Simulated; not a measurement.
Crystal: SnTe.

```
CELL_PARAMETERS angstrom
0.00000 3.15085 3.15085
3.15085 0.00000 3.15085
3.15085 3.15085 0.00000
ATOMIC_POSITIONS crystal
Te 0.50000 0.50000 0.50000
Sn 0.00000 0.00000 0.00000
```

Base run:

- Program: an electronic-structure code
- Functional: r2SCAN
- Potentials or basis: all-electron LAPW, scalar-relativistic
- Cutoff: 185 eV (chosen from the basis error)
- Basis error allowed: 0.001 eV/atom
- k mesh: 7 × 7 × 7
- Occupations: fermi-dirac, width 0.05 eV
- Spin: no spin polarisation

Its results: pressure 1.5 GPa.

**Question.** The run is repeated on the same cell with these changes: functional from r2SCAN to RPBE; occupations from fermi-dirac, width 0.05 eV to gaussian, width 0.02 eV. What comes out?

**Answer.** Pressure 3.7 GPa.

Of two timed runs behind this, the shorter took 3.3 s of wall time and the longer 13 s, on one thread of Intel Xeon 6975P-C (Granite Rapids) or Intel Xeon Platinum 8488C (Sapphire Rapids). Shared hosts; development build.
